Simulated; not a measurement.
# NaLuO2 under changes of volume

One of the cells (12.805 Å³/atom); the others are scaled copies at fixed shape and fractional positions:

```xyz
4
Lattice="1.6470 0.9509 5.4506 -1.6470 0.9509 5.4506 0.0000 -1.9018 5.4506" Properties=species:S:1:pos:R:3 pbc="T T T"
Lu    0.0000    0.0000    8.1759
Na    0.0000    0.0000    0.0000
O     0.0000    0.0000   12.4882
O     0.0000    0.0000    3.8636
```

The cell comes from a database or a generator and needn't be the stable form of this composition.

```yaml
Program: an electronic-structure code
Functional: PBE
Potentials_or_basis: built-in PAW
Cutoff: "420 eV (not typed: the program's choice for these potentials)"
k_mesh: 9 × 9 × 9
Occupations: fermi-dirac, width 0.05 eV
Spin: no spin polarisation
```

```csv
volume (Å³/atom),energy over the lowest point (meV/atom),pressure (GPa),gap on the mesh (eV),largest force (eV/Å)
12.036,?,?,?,?
12.293,48.71,13.9,3.98,0.920
12.549,29.33,10.4,3.89,0.710
12.805,15.25,7.3,3.81,0.515
13.061,5.98,4.4,3.73,0.335
13.317,1.05,1.8,3.65,0.168
13.573,0.00,-0.5,3.56,0.013
```

**Question.** What does the run at 12.036 Å³/atom give?

**Answer.** Energy over the lowest point 73.97 meV/atom; pressure 17.8 GPa; gap on the mesh 4.06 eV; largest force 1.148 eV/Å.

Worked out: A Birch-Murnaghan fit of order 3 (a polynomial in V^(-2/3)) to the other rows has its minimum at 13.52 Å³/atom with B0 = V·E''(V) = 119 GPa and B' = 4.4 at fixed shape and positions, which overstates the stiffness. It gives 74.12 meV/atom at 12.036 Å³/atom, against the run's 73.97, and -dE/dV = 17.8 GPa, against 17.8. A straight line through the other rows of the gap, of slope -4.18 eV per unit of ln V (its deformation potential), extrapolates to 4.07 eV, against the run's 4.06.

Energies are extrapolated to zero smearing.

Caveats: odd divisions of the mesh miss points on the zone boundary, where band edges often lie, so the gap on the mesh can be too wide; spin-orbit coupling is left out, which moves the levels of the heavy elements; forces of over 1 eV/Å show positions far from the minimum, so gaps and moduli don't describe the material at rest (some runs).

A mesh can miss the band edges.

Time and hardware: 7 timed runs behind this (PBE single point; inputs of 4 atoms) needed 3.6 to 5.8 s of wall time each (median 4 s), on 2 threads of Arm Neoverse V1. Launch command: `dft run input.yaml --threads 2 --pin off --max-ram 5120MiB --backend cpu --events-out ev --progress --plain --runs-dir out`. The hosts were shared, so the times are rough. The program was a development build.
